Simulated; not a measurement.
Sr-87 NMR of the central transition in Sr4Br6O

Cell: a computed structure from the Materials Project (it need not be an observed phase).

Space group P6_3mc (No. 186); a = 9.9088, c = 7.6041 Å, γ = 120.00°.

```
site  Wyckoff  site symmetry       x       y       z
 Sr1       6c            .m.  0.5987  0.7993  0.4979
 Sr3       2b            3m.  0.3333  0.6667  0.0848
 Br9       6c            .m.  0.0688  0.5344  0.7934
Br12       6c            .m.  0.8614  0.7229  0.6128
   O       2b            3m.  0.6667  0.3333  0.8980
```

One atom of each set is listed.

Level of theory: DFT, PBE, plane waves and PAW, scalar-relativistic, 420 eV cutoff, Γ-centred 3×3×3 k-points, Fermi–Dirac smearing 0.02 eV.

Sr-87 has I = 9/2 and Q = 305.0 mb (Pyykkö 2018); at 35.2 T its Larmor frequency is ν₀ = 65.2 MHz. Only the quadrupole interaction is simulated: positions count from each site's isotropic chemical shift, and shift anisotropy, dipolar and J coupling are left out.

(1) Simulate the second-order pattern (static powder, Gaussian broadening 30 kHz) of site Sr3 (1 O at 2.38 Å, 6 Br at 3.17–3.35 Å; also 3 Br at 3.80 Å).

Results:

(1) The calculation gives C_Q = -78.1 MHz and η = 0.00, so ν_Q = 3.26 MHz and the centre of gravity lies at -1996 ppm (-130 kHz).

(offset (kHz), height): (-475.5, 1), (-451.0, 28), (-426.4, 100), (-401.9, 77), (-377.3, 54), (-352.7, 45), (-328.2, 40), (-303.6, 36), (-279.1, 34), (-254.5, 32), (-229.9, 31), (-205.4, 30), (-180.8, 29), (-156.3, 28), (-131.7, 27), (-107.1, 27), (-82.6, 27), (-58.0, 27), (-33.5, 27), (-8.9, 26), (15.7, 22), (40.2, 22), (64.8, 23), (89.3, 24), (113.9, 26), (138.5, 28), (163.0, 32), (187.6, 38), (212.1, 54), (236.7, 71), (261.3, 20), (285.8, 0)

An axis of threefold or higher order runs through Sr3, so V_zz lies along it and η is zero.

Without spin–orbit coupling (the program notes it for Sr) the gradients can shift by some per cent, and by up to a factor of two, as the program warns.

A run of the calculation behind this (22 atoms in its input) took 38 s (wall time) on one thread of Intel Xeon 6975P-C (Granite Rapids). Launch command: `dft run input.yaml --threads 1 --pin off --max-ram 2560MiB --backend cpu --events-out ev --progress --plain --runs-dir out`. The host was shared, and the program was a development build.
